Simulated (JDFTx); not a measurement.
CuO (Tenorite):

```xyz
4
Lattice="2.3418 -1.7113 0.0000 2.3418 1.7113 0.0000 -0.8500 0.0000 5.0579" Properties=species:S:1:pos:R:3 pbc="T T T"
Cu    0.7459   -0.8557    2.5289
Cu    1.1709    0.8557    0.0000
O     1.7043    0.2793    3.7934
O     2.1293   -0.2793    1.2645
```

| Property | Result |
| --- | --- |
| Program | JDFTx 1.7.0 (patched build) |
| Task | relaxation of cell and atoms |
| Functional | PBEsol |
| Potentials or basis | PseudoDojo-SR-PBEsol-0.4.1-standard with smoothed tails |
| Cutoff | 1252 eV |
| Density cutoff | 10014 eV |
| k mesh | 5 × 5 × 2 |
| Occupations | fermi-dirac, width 0.05 eV |
| Spin | no spin polarisation |

At the start: pressure -2.9 GPa; volume 10.13 Å³/atom.

Problem. How do energy, volume and symmetry change on relaxing?

Solution. Over 19 steps the energy falls by 42.8 meV/atom and the volume is 10.46 Å³/atom (+3.2 %); space group C2/c (No. 15, to 0.05 Å).

Step by step:
| step | energy change (eV) | largest force (eV/Å) | pressure (GPa) | volume (Å³) |
| --- | --- | --- | --- | --- |
| 1 | 0.0000 | 0.4366 | -2.93 | 40.54 |
| 2 | -0.0163 | 0.3522 | -1.41 | 40.30 |
| 3 | -0.0439 | 0.1885 | -0.03 | 40.34 |
| 4 | -0.0782 | 0.0853 | 0.12 | 40.81 |
| 5 | -0.1310 | 0.0832 | 0.26 | 41.41 |
| 6 | -0.1519 | 0.2656 | -2.76 | 42.26 |
| 7 | -0.1534 | 0.2489 | -2.73 | 42.26 |
| 8 | -0.1596 | 0.0928 | -0.21 | 41.72 |
| 9 | -0.1596 | 0.0926 | -0.21 | 41.72 |
| 10 | -0.1614 | 0.0642 | -0.06 | 41.70 |
| 11 | -0.1652 | 0.0104 | 0.01 | 41.73 |
| 12 | -0.1678 | 0.0041 | 0.12 | 41.74 |
| 13 | -0.1705 | 0.0107 | -0.24 | 41.86 |
| 14 | -0.1707 | 0.0115 | 0.29 | 41.76 |
| 15 | -0.1708 | 0.0058 | 0.00 | 41.82 |
| 16 | -0.1709 | 0.0041 | 0.03 | 41.82 |
| 17 | -0.1710 | 0.0047 | -0.03 | 41.84 |
| 18 | -0.1710 | 0.0052 | 0.11 | 41.81 |
| 19 | -0.1711 | 0.0022 | -0.03 | 41.84 |

Final structure:
```
Cu O
1.0
     2.18723   -1.87859    0.14884
     2.18723    1.87859    0.14884
    -0.46819    0.00000    5.05932
Cu O
2 2
Direct
  0.50000 0.00000 0.50000
  0.00000 0.50000 0.00000
  0.49272 0.50728 0.75000
  0.50728 0.49272 0.25000
```

Caveat: the k mesh is coarse (spacing up to 0.62 Å⁻¹), so the values aren't converged; the run has no spin polarisation.

The PBEsol cell relaxation behind this (4 atoms in its input) took 9.9 min on one thread of Intel Xeon 6975P-C (Granite Rapids). Command: `jdftx -c 1 -i CuO.in -o CuO.out`. The host was shared with other jobs.
